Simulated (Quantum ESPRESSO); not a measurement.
Set up this calculation in Quantum ESPRESSO 7.5, as the native input.

```
Task                      : single point
Functional                : PBE0
Potentials or basis       : SG15 PBE 1.2
Cutoff                    : 952 eV
Density cutoff            : 3810 eV
k mesh                    : 4 × 4 × 4
Occupations               : fixed
Spin                      : no spin polarisation
q mesh for exact exchange : 2 × 2 × 2
Cutoff for exact exchange : 1904.8 eV
Mixing beta               : 0.5
Most SCF iterations       : 120
SCF threshold             : 1e-07 Ry
```

NaCl:

```
CELL_PARAMETERS angstrom
0.00000 2.79406 2.79406
2.79406 0.00000 2.79406
2.79406 2.79406 0.00000
ATOMIC_POSITIONS crystal
Cl 0.50000 0.50000 0.50000
Na 0.00000 0.00000 0.00000
```

The cell is a database's computed one.

The input as run:

pw.in

```
&CONTROL
  calculation = 'scf'
  prefix = 'pwscf'
  outdir = './tmp'
  pseudo_dir = './pseudo'
  tprnfor = .true.
  disk_io = 'nowf'
/
&SYSTEM
  ibrav = 0
  nat = 2
  ntyp = 2
  ecutwfc = 70
  nbnd = 12
  input_dft = 'pbe0'
  occupations = 'fixed'
  nqx1 = 2
  nqx2 = 2
  nqx3 = 2
  ecutfock = 140
/
&ELECTRONS
  conv_thr = 1d-07
  electron_maxstep = 120
  mixing_beta = 0.5
  adaptive_thr = .true.
/
ATOMIC_SPECIES
Cl    35.4500 Cl_ONCV_PBE-1.2.upf
Na    22.9898 Na_ONCV_PBE-1.2.upf
CELL_PARAMETERS angstrom
   0.0000000000    2.7940632177    2.7940632177
   2.7940632177    0.0000000000    2.7940632177
   2.7940632177    2.7940632177    0.0000000000
ATOMIC_POSITIONS crystal
Cl     0.5000000000    0.5000000000    0.5000000000
Na     0.0000000000    0.0000000000    0.0000000000
K_POINTS automatic
4 4 4 0 0 0
```

Potentials or basis: SG15 PBE 1.2.

Run with:

```console
$ OMP_NUM_THREADS=1 pw.x -in pw.in > pw.out
```

Wall time 37 s on 1 thread of Arm Neoverse V1, on a shared host, peak memory 0.26 GiB.
